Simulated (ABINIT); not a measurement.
# Te2Pt (Moncheite) (P-3m1) in ABINIT: settings compared, part 3 of 3

ABINIT 10.8.3 (patched build). Earlier steps stand in the parts before.

### 5 Band structure, revPBE

run.abi reads:

```
# Datasets: ground state, then fixed potential
ndtset 2

# Pseudopotentials
pp_dirpath "./"
pseudos "Pt.GGA_PBE-JTH.xml, Te.GGA_PBE-JTH.xml"

# Structure
acell 4.01 4.01 5.201 Angstrom
rprim
     1.0000000000     0.0000000000     0.0000000000
    -0.5000000000     0.8660254038     0.0000000000
     0.0000000000     0.0000000000     1.0000000000
ntypat 2
znucl 78 52
natom 3
typat 1 2 2
xred
     0.0000000000     0.0000000000     0.0000000000
     0.6666666667     0.3333333333     0.7500000000
     0.3333333333     0.6666666667     0.2500000000

# Plane-wave basis
ecut 435.382180 eV
pawecutdg 32.0

# Exchange and correlation
ixc 14

# Bands and occupations
occopt 3
tsmear 0.00183747

# SCF cycle
nstep 100

# Output
iomode 3
prtwf 0
prteig 0
prtebands 0
prtden1 1

# Dataset 1
kptopt1 1
ngkpt1 8 8 5
nshiftk1 1
shiftk1 0.0 0.0 0.0
nband1 15
tolvrs1 1.0e-9

# Dataset 2: bands along G-M-K-G-A-L-H-A
iscf2 -2
getden2 1
nband2 21
nbdbuf2 4
tolwfr2 1.0e-11
kptopt2 -7
ndivsm2 5
prteig2 1
kptbounds2
     0.0000000000     0.0000000000     0.0000000000
     0.5000000000     0.0000000000     0.0000000000
     0.3333333333     0.3333333333     0.0000000000
     0.0000000000     0.0000000000     0.0000000000
     0.0000000000     0.0000000000     0.5000000000
     0.5000000000     0.0000000000     0.5000000000
     0.3333333333     0.3333333333     0.5000000000
     0.0000000000     0.0000000000     0.5000000000
```

Potentials or basis: JTH PAW PBE v2.0.

The run is started by

```bash
$ abinit run.abi > log 2>&1
```

run.abo:

```text
.Version 10.8.3 of ABINIT
 DATASET    1 : space group P-3 m 1 (#164); Bravais hP (primitive hexag.)
================================================================================
 Values of the parameters that define the memory need for DATASET  1.
     intxc =       0    ionmov =       0      iscf =      17    lmnmax =      18
     lnmax =       6     mgfft =      36  mpssoang =       3    mqgrid =    3001
     natom =       3  nloc_mem =       2    nspden =       1   nspinor =       1
    nsppol =       1      nsym =      12    n1xccc =       1    ntypat =       2
    occopt =       3   xclevel =       2
       mpw =        1506          nfft =       32400          nkpt =          40
 PAW method is used; the additional fine FFT grid is defined by:
   mgfftf=        54    nfftf =     86400
================================================================================
================================================================================

 DATASET    2 : space group P-3 m 1 (#164); Bravais hP (primitive hexag.)
================================================================================
 Values of the parameters that define the memory need for DATASET  2.
     intxc =       0    ionmov =       0      iscf =      -2    lmnmax =      18
     lnmax =       6     mgfft =      36  mpssoang =       3    mqgrid =    3001
     natom =       3  nloc_mem =       2    nspden =       1   nspinor =       1
    nsppol =       1      nsym =      12    n1xccc =       1    ntypat =       2
    occopt =       3   xclevel =       2
       mpw =        1515          nfft =       32400          nkpt =          55
 PAW method is used; the additional fine FFT grid is defined by:
   mgfftf=        54    nfftf =     86400
================================================================================
================================================================================

--------------------------------------------------------------------------------
------------- Echo of variables that govern the present computation ------------
--------------------------------------------------------------------------------
 -outvars: echo values of preprocessed input variables --------
            acell      7.5778017649E+00  7.5778017649E+00  9.8284655808E+00 Bohr
              amu      1.95080000E+02  1.27600000E+02
             ecut      1.60000000E+01 Hartree
           getden1          0
           getden2          1
             iscf1         17
             iscf2         -2
                       outvar_i_n : Printing only first  50 k-points.
              ixc          14
           jdtset        1    2
                       outvar_i_n : Printing only first  50 k-points.
           kptopt1          1
           kptopt2         -7
         kptrlatt        8    0    0      0    8    0      0    0    5
          kptrlen1     4.91423279E+01
          kptrlen2     3.00000000E+01
            natom           3
            nband1         15
            nband2         21
           nbdbuf1          0
           nbdbuf2          4
           ndtset           2
           ndivsm1          0
           ndivsm2          5
            ngfft          30      30      36
          ngfftdg          40      40      54
             nkpt1         40
             nkpt2         55
            nstep         100
             nsym          12
           ntypat           2
           occopt           3
        pawecutdg      3.20000000E+01 Hartree
         pawxcdev           0
        prtebands           0
           prteig1          0
           prteig2          1
            prtwf           0
            rprim      1.0000000000E+00  0.0000000000E+00  0.0000000000E+00
                      -5.0000000000E-01  8.6602540380E-01  0.0000000000E+00
[... 723 lines left out ...]
--- !ResultsGS
iteration_state: {dtset: 2, }
comment   : Summary of ground state results
lattice_vectors:
- [  7.5778018,   0.0000000,   0.0000000, ]
- [ -3.7889009,   6.5625688,   0.0000000, ]
- [  0.0000000,   0.0000000,   9.8284656, ]
lattice_lengths: [   7.57780,    7.57780,    9.82847, ]
lattice_angles: [ 90.000,  90.000, 120.000, ] # degrees, (23, 13, 12)
lattice_volume:   4.8876808E+02
convergence: {deltae:  0.000E+00, res2:  0.000E+00, residm:  9.999E-12, diffor:  0.000E+00, }
etotal    :  -4.35717352E+01
entropy   :   0.00000000E+00
fermie    :  -1.26703919E-01
cartesian_stress_tensor: null
pressure_GPa: null
xred      :
- [  0.0000E+00,   0.0000E+00,   0.0000E+00, Pt]
- [  6.6667E-01,   3.3333E-01,   7.5000E-01, Te]
- [  3.3333E-01,   6.6667E-01,   2.5000E-01, Te]
cartesian_forces: null
force_length_stats: {min: null, max: null, mean: null, }
...

 Integrated electronic density in atomic spheres:
 ------------------------------------------------
 Atom  Sphere_radius  Integrated_density
    1        2.51622          8.77153259
    2        2.31107          3.12664373
    3        2.31107          3.12664373

================================================================================

 ----iterations are completed or convergence reached----

 Mean square residual over all n,k,spin=   72.064E-13; max=  99.987E-13
 reduced coordinates (array xred) for    3 atoms
       0.000000000000      0.000000000000      0.000000000000
       0.666666666667      0.333333333333      0.750000000000
       0.333333333333      0.666666666667      0.250000000000

 cartesian coordinates (angstrom) at end:
    1      0.00000000000000     0.00000000000000     0.00000000000000
    2      2.00500000000000     1.15758728974600     3.90075000000000
    3     -0.00000000000000     2.31517457949200     1.30025000000000
 length scales=  7.577801764890  7.577801764890  9.828465580846 bohr
              =  4.010000000000  4.010000000000  5.201000000000 angstroms
 Eigenvalues (hartree) for nkpt=  55  k points:
 kpt#   1, nband= 21, wtk=  1.00000, kpt=  0.0000  0.0000  0.0000 (reduced coord)
  -0.65741   -0.52694   -0.38486   -0.35554   -0.35554   -0.27825   -0.27825   -0.23083
  -0.15276   -0.15276   -0.08841   -0.08841   -0.08067   -0.02923    0.03343    0.09110
   0.09110    0.23035    0.24896    0.24935    0.25429
 kpt#   2, nband= 21, wtk=  1.00000, kpt=  0.0556  0.0000  0.0000 (reduced coord)
  -0.65612   -0.52775   -0.38346   -0.35478   -0.35449   -0.27926   -0.27888   -0.23231
  -0.16186   -0.15649   -0.09900   -0.08569   -0.07727   -0.01698    0.04012    0.08688
   0.09460    0.21623    0.22411    0.23855    0.24232
 kpt#   3, nband= 21, wtk=  1.00000, kpt=  0.1111  0.0000  0.0000 (reduced coord)
  -0.65228   -0.53009   -0.37934   -0.35256   -0.35144   -0.28255   -0.28060   -0.23728
  -0.18161   -0.16614   -0.11672   -0.07886   -0.07374    0.00516    0.04988    0.08889
   0.10417    0.18203    0.20066    0.20981    0.26230
 kpt#   4, nband= 21, wtk=  1.00000, kpt=  0.1667  0.0000  0.0000 (reduced coord)
  -0.64602   -0.53375   -0.37272   -0.34904   -0.34676   -0.28934   -0.28293   -0.24634
  -0.20005   -0.17916   -0.13645   -0.07183   -0.07015    0.01561    0.05598    0.11542
   0.11611    0.15430    0.18399    0.18421    0.27856
 kpt#   5, nband= 21, wtk=  1.00000, kpt=  0.2222  0.0000  0.0000 (reduced coord)
[... 189 lines left out ...]
  -0.19441   -0.16532   -0.14402   -0.11667   -0.08117    0.03141    0.04809    0.10115
   0.12413    0.13194    0.18265    0.23515    0.26562
 kpt#  53, nband= 21, wtk=  1.00000, kpt=  0.0667  0.0667  0.5000 (reduced coord)
  -0.62622   -0.58533   -0.35905   -0.35020   -0.30623   -0.28484   -0.28386   -0.22478
  -0.20255   -0.17138   -0.14007   -0.08841   -0.07055    0.03466    0.04001    0.09410
   0.11120    0.11410    0.17260    0.19469    0.22795
 kpt#  54, nband= 21, wtk=  1.00000, kpt=  0.0333  0.0333  0.5000 (reduced coord)
  -0.63026   -0.58657   -0.35473   -0.35226   -0.30684   -0.28106   -0.28069   -0.21182
  -0.20202   -0.17312   -0.15451   -0.06076   -0.05361    0.03009    0.04542    0.06690
   0.09739    0.13230    0.15695    0.16769    0.19221
 kpt#  55, nband= 21, wtk=  1.00000, kpt=  0.0000  0.0000  0.5000 (reduced coord)
  -0.63163   -0.58700   -0.35300   -0.35300   -0.30725   -0.27970   -0.27970   -0.21556
  -0.18073   -0.17352   -0.17352   -0.04641   -0.04641    0.02225    0.05667    0.05667
   0.08667    0.14232    0.15373    0.16531    0.16531

== END DATASET(S) ==============================================================
================================================================================

 -outvars: echo values of variables after computation  --------
            acell      7.5778017649E+00  7.5778017649E+00  9.8284655808E+00 Bohr
           etotal1    -4.3571735167E+01
            fcart1     1.8951108737E-28  1.0941427731E-28 -1.1564823173E-18
                       4.7377771843E-29  2.7353569327E-29 -2.4260008146E-02
                      -2.3688885921E-28 -1.3676784663E-28  2.4260008146E-02
            rprim      1.0000000000E+00  0.0000000000E+00  0.0000000000E+00
                      -5.0000000000E-01  8.6602540380E-01  0.0000000000E+00
                       0.0000000000E+00  0.0000000000E+00  1.0000000000E+00
           strten1    -4.1316813385E-04 -4.1316813467E-04 -3.3278453077E-04
                       0.0000000000E+00  0.0000000000E+00  0.0000000000E+00
           xangst      0.0000000000E+00  0.0000000000E+00  0.0000000000E+00
                       2.0050000000E+00  1.1575872897E+00  3.9007500000E+00
                      -3.8753575788E-16  2.3151745795E+00  1.3002500000E+00
             xred      0.0000000000E+00  0.0000000000E+00  0.0000000000E+00
                       6.6666666667E-01  3.3333333333E-01  7.5000000000E-01
                       3.3333333333E-01  6.6666666667E-01  2.5000000000E-01
 Calculation completed.
```

Run time: 93 s. Hardware: 1 thread of Arm Neoverse V1, shared host; peak memory 0.13 GiB.

What came out:

| Quantity | Value |
| --- | --- |
| Free energy | -1185.6473 eV |
| Pressure | 11.4 GPa |
| Largest force | 1.248 eV/Å |
| Band gap on the k mesh | none (metal or under the smearing width) |
| Valence electrons inside the program's atomic spheres | Pt 8.77; Te 3.13 |

Forces in eV/Å, atoms in the order of the input:
```
Pt   0.000  0.000  0.000
Te   0.000  0.000 -1.248
Te   0.000  0.000  1.248
```

Levels at the corners of the path, in eV from the Fermi level:
| point | band 9 | band 10 | band 11 | band 12 | band 13 | band 14 |
| --- | --- | --- | --- | --- | --- | --- |
| Γ | -0.71 | -0.71 | 1.04 | 1.04 | 1.25 | 2.65 |
| M | -3.69 | -3.59 | -3.02 | 0.14 | 2.50 | 3.63 |
| K | -2.30 | -2.15 | -2.15 | -0.24 | -0.24 | 2.79 |
| Γ | -0.71 | -0.71 | 1.04 | 1.04 | 1.25 | 2.65 |
| A | -1.47 | -1.27 | -1.27 | 2.18 | 2.18 | 4.05 |
| L | -3.46 | -2.84 | -0.92 | 0.51 | 1.31 | 4.24 |
| H | -3.81 | -2.91 | -2.91 | 2.34 | 2.34 | 5.89 |
| A | -1.47 | -1.27 | -1.27 | 2.18 | 2.18 | 4.05 |

Caveat: the PAW data sets were made with another functional, which shifts forces and pressure a little; spin-orbit coupling is left out, which moves the levels of the heavy elements.

### 6 Band structure, PBEsol

run.abi, as its differences from that of step 5:

```diff
@@ -8,3 +8,3 @@
 # Structure
-acell 4.01 4.01 5.201 Angstrom
+acell 7.5778017597 7.5778017598 9.8284655742
 rprim
@@ -17,9 +17,9 @@
 typat 1 2 2
-xred
+xcart
      0.0000000000     0.0000000000     0.0000000000
-     0.6666666667     0.3333333333     0.7500000000
-     0.3333333333     0.6666666667     0.2500000000
+     3.7889008803     2.1875229427     7.3713491806
+    -0.0000000004     4.3750458861     2.4571163935
 
 # Plane-wave basis
-ecut 435.382180 eV
+ecut 16.0
 pawecutdg 32.0
@@ -27,3 +27,3 @@
 # Exchange and correlation
-ixc 14
+ixc -116133
 
@@ -42,2 +42,5 @@
 prtden1 1
+prtvha1 1
+prtvclmb1 1
+prtpot1 1
```

Potentials or basis: JTH PAW PBE v2.0.

The run is started by

```bash
$ abinit run.abi > log 2>&1
```

Run time: 97 s. Hardware: 1 thread of Arm Neoverse V1, shared host; peak memory 0.14 GiB.

It converged, with:

```
Free energy                                           : -1191.3885 eV
Pressure                                              : 5.5 GPa
Largest force                                         : 0.965 eV/Å
Band gap on the k mesh                                : none (metal or under the smearing width)
Valence electrons inside the program's atomic spheres : Pt 8.77; Te 3.12
```

Forces in eV/Å, atoms in the order of the input:
```
Pt   0.000  0.000  0.000
Te   0.000  0.000 -0.965
Te   0.000  0.000  0.965
```

Stress tensor (GPa, compression positive):
```
6.05 0.00 0.00
0.00 6.05 0.00
0.00 0.00 4.37
```

Levels at the corners of the path, in eV from the Fermi level:
```
point  band 7  band 8  band 9  band 10  band 11  band 12  band 13  band 14  band 15  band 16
    Γ   -4.08   -2.79   -0.68    -0.68     1.07     1.07     1.27     2.59     4.24     5.92
    M   -3.76   -3.72   -3.68    -3.60    -2.99     0.14     2.53     3.59     5.26     5.81
    K   -4.64   -3.94   -2.29    -2.11    -2.11    -0.25    -0.25     2.76     6.42     7.70
    Γ   -4.08   -2.79   -0.68    -0.68     1.07     1.07     1.27     2.59     4.24     5.92
    A   -4.12   -2.43   -1.45    -1.24    -1.24     2.21     2.21     4.00     4.99     4.99
    L   -3.78   -3.68   -3.42    -2.81    -0.90     0.53     1.30     4.21     4.22     6.38
    H   -4.32   -4.24   -3.76    -2.86    -2.86     2.37     2.37     5.90     6.80     6.80
    A   -4.12   -2.43   -1.45    -1.24    -1.24     2.21     2.21     4.00     4.99     4.99
```

Caveat: the PAW data sets were made with another functional, which shifts forces and pressure a little; spin-orbit coupling is left out, which moves the levels of the heavy elements.

### 7 The reference run

An earlier run on the cell as given: functional PBE; potentials or basis JTH PAW PBE v2.0; cutoff 435 eV; k mesh 8 × 8 × 5; occupations fermi-dirac, width 0.05 eV; no spin polarisation.

- Pressure: 9.9 GPa
- Largest force: 1.199 eV/Å
- Band gap on the k mesh: none (metal or under the smearing width)
- Valence electrons inside the program's atomic spheres: Pt 8.77; Te 3.13

### 8 Summary

```tsv
task	level	potentials or basis	cutoff (eV)	fine-grid cutoff	gap on the mesh (eV)	pressure (GPa)	largest force (eV/Å)
band structure	AM05	JTH PAW PBE v2.0	435	870.764 eV	none	5.2	0.84
equation of state	LDA	JTH PAW LDA v2.0	408	816.342 eV	-	-	-
band structure	HCTH407	JTH PAW PBE v2.0	435	870.764 eV	none	9.3	0.66
band structure	revPBE	JTH PAW PBE v2.0	435	870.764 eV	none	11.4	1.25
band structure	PBEsol	JTH PAW PBE v2.0	435	870.764 eV	none	5.5	0.96
single point	PBE	JTH PAW PBE v2.0	435	870.764 eV	none	9.9	1.20
```

Alike in all rows: no spin polarisation; cell as given; k mesh 8 × 8 × 5; smearing fermi-dirac 0.05 eV.

Caveats: the PAW data sets were made with another functional, which shifts forces and pressure a little (some runs); spin-orbit coupling is left out, which moves the levels of the heavy elements (some runs); pressures at fixed basis lie under the slope of the energies (some runs); the fit is rough or its minimum lies at the end of the range (some runs); forces of over 1 eV/Å show positions far from the minimum, so gaps and moduli don't describe the material at rest (some runs).

Absolute energies hang on the potentials; compare differences alone.
